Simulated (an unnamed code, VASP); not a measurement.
**Si2S: VASP beside the unnamed code**

```xyz
6
Lattice="3.4237 0.0000 0.0000 -1.7119 2.9650 0.0000 0.0000 0.0000 9.6186" Properties=species:S:1:pos:R:3 pbc="T T T"
Si    1.7119    0.9883    8.9161
Si    0.0000    1.9767    4.1068
Si    1.7119    0.9883    5.5118
Si    0.0000    1.9767    0.7025
S     0.0000    0.0000    7.2139
S     0.0000    0.0000    2.4046
```

Alike in both runs: functional PBE; k mesh 12 × 12 × 4; occupations gaussian, width 0.1 eV; no spin polarisation.

The unnamed code relaxed the structure, and its values are those at the end. VASP's run is a single point on that final structure, the one shown.

|  | VASP | unnamed code |
| --- | --- | --- |
| version | VASP 6.6.1 | unnamed code |
| potentials or method | VASP PAW PBE potentials, release 64 (Si, S) | scalar-relativistic, plane waves, PAW |
| plane-wave cutoff (eV) | 520 | 420 |
| valence electrons in the cell | 28 | 28 |

```tsv
	VASP	unnamed code	unnamed code less VASP
gap on the k mesh at the Fermi level (eV)	none	none	-
pressure (GPa)	0.0	0.0	+0.04
rms of the force components (eV/Å)	0.007	0.004	-0.0027
```

A gap of «none» marks a metal or a gap that the smearing closes.

Time and hardware:

|  | VASP | unnamed code |
| --- | --- | --- |
| wall time | not given | 31 s |
| run on | 1 core | 1 thread |
| processor | Intel Xeon 6975P-C (Granite Rapids) | Intel Xeon at 2.7 GHz |
| launch command | `mpirun -np 1 vasp_std > vasp.out` | `dft run input.yaml --threads 1 --pin off --max-ram 2560MiB --backend cpu --events-out ev --progress --plain --runs-dir out` |

Each time is that of a single run on a host shared with other jobs, which can slow it. The unnamed code's time covers its whole relaxation, of 5 steps. The unnamed code was a development build.
